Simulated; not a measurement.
# LiFeOF under changes of volume

One of the cells (10.093 Å³/atom); the others are scaled copies at fixed shape and fractional positions:

```xyz
4
Lattice="2.9589 0.0000 0.0000 0.0000 4.5156 0.0000 -0.0932 0.0000 3.0214" Properties=species:S:1:pos:R:3 pbc="T T T"
Fe    1.4329    3.4028    1.5107
F     1.4329    1.1515    1.5107
O     0.0000    3.4180    0.0000
Li    0.0000    1.1280    0.0000
```

The cell comes from a database or a generator and needn't be the stable form of this composition.

| Item | Value |
| --- | --- |
| Program | unnamed code |
| Functional | PBE |
| Potentials or basis | built-in PAW |
| Cutoff | 420 eV (not typed: the program's choice for these potentials) |
| k mesh | 9 × 6 × 9 |
| Occupations | fermi-dirac, width 0.05 eV |
| Spin | collinear spin, ferromagnetic start |
| Starting moments | [3.0, 0.0, 0.0, 0.0] μB |

| volume (Å³/atom) | energy over the lowest point (meV/atom) | pressure (GPa) | moment (μB per cell) | largest force (eV/Å) |
| --- | --- | --- | --- | --- |
| 9.487 | ? | ? | ? | ? |
| 9.689 | 0.00 | -0.7 | 3.90 | 0.018 |
| 9.891 | 2.48 | -3.0 | 3.91 | 0.017 |
| 10.093 | 7.72 | -5.0 | 3.92 | 0.015 |
| 10.294 | 15.29 | -6.8 | 3.95 | 0.012 |
| 10.496 | 24.87 | -8.3 | 3.97 | 0.009 |
| 10.698 | 36.25 | -9.7 | 3.99 | 0.008 |

Problem. What does the run at 9.487 Å³/atom give?

Solution. Energy over the lowest point 0.72 meV/atom; pressure 1.8 GPa; moment 3.89 μB per cell; largest force 0.020 eV/Å.

Worked out: A Birch-Murnaghan fit of order 3 (a polynomial in V^(-2/3)) to the other rows has its minimum at 9.63 Å³/atom, just outside them, with B0 = V·E''(V) = 125 GPa and B' = 6.0 at fixed shape and positions, which overstates the stiffness. It gives 0.68 meV/atom at 9.487 Å³/atom, against the run's 0.72, and -dE/dV = 1.9 GPa, against 1.8. A parabola through the other rows of the moment, of slope 0.0377 μB per Å³/atom there, extrapolates to 3.89 μB, against the run's 3.89.

Energies are extrapolated to zero smearing.

Caveats: a cell with one magnetic atom can't hold antiferromagnetic order, which such compounds often take.

Time and hardware: 7 timed runs behind this (PBE single point; inputs of 4 atoms) needed 21 to 32 s of wall time each (median 25 s), on 2 threads of Arm Neoverse V2. Launch command: `dft run input.yaml --threads 2 --pin off --max-ram 5120MiB --backend cpu --events-out ev --progress --plain --runs-dir out`. The hosts were shared, and the program was a development build.
